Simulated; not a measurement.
Point defect: Li interstitial in SnS$_{2}$

Level of theory: DFT PBE, scalar-relativistic, plane waves, PAW. Settings: 420 eV cutoff, 2×2×2 k-mesh, shifted by half a step, Gaussian smearing of 0.01 eV, collinear spin in charge 0 alone.

Host crystal, relaxed:

```
CELL_PARAMETERS angstrom
3.70312 0.00000 0.00000
-1.85156 3.20700 0.00000
0.00000 0.00000 6.82768
ATOMIC_POSITIONS crystal
Sn 0.00000 0.00000 0.00000
S 0.33333 0.66667 0.21645
S 0.66667 0.33333 0.78355
```

Supercell of 48 atoms, rows in host cell vectors: 3 2 1; -1 2 -1; -3 -2 1. Atoms relax at the host's cell, keeping the symmetry that the supercell leaves at the site. The cell is small, so energies carry finite-size errors of tenths of an eV. The host's Kohn–Sham gap is 1.53 eV. Atoms are taken from and returned to the elements' standard states. Charged cells are corrected for image charges with the computed static dielectric tensor (mean 12.3) and aligned with the host's potential at far atoms (alignment terms reach 0.03 eV). No band-filling term is added, and the Fermi level counts from the host's valence band top.

Starting moments were lost in some runs.

Defect: Li interstitial set at (0.000, 0.000, 0.500) of the host cell. Before relaxation its nearest neighbours are 6 S at 2.88 Å, 2 Sn at 3.41 Å.

```json
{"charge": "+1", "E_f at the valence band top (eV)": "-3.03", "over the neutral state (eV)": "-1.39", "moment (μB)": "0.00", "largest move (Å)": "0.10", "atoms near the site": "2 S at 2.83 Å, 4 S at 2.85 Å, 2 Sn at 3.51 Å"}
{"charge": "0", "E_f at the valence band top (eV)": "-1.64", "over the neutral state (eV)": "0.00", "moment (μB)": "0.00", "largest move (Å)": "0.09", "atoms near the site": "2 S at 2.81 Å, 4 S at 2.84 Å, 2 Sn at 3.51 Å"}
```

Among the charges computed the stable one is +1 at the valence band top, changing to 0 at 1.39 eV. In charge 0 the cell has partly filled bands: a level of the defect may be part filled, the carrier may sit in the host's bands, or levels may cross between the k points, so transitions that involve it are doubtful. Other sites of the defect weren't tried.

Cost: 3 runs of about 48 core-minutes in all, on Intel Xeon Platinum 8175M (Skylake/Cascade Lake) (shared hosts).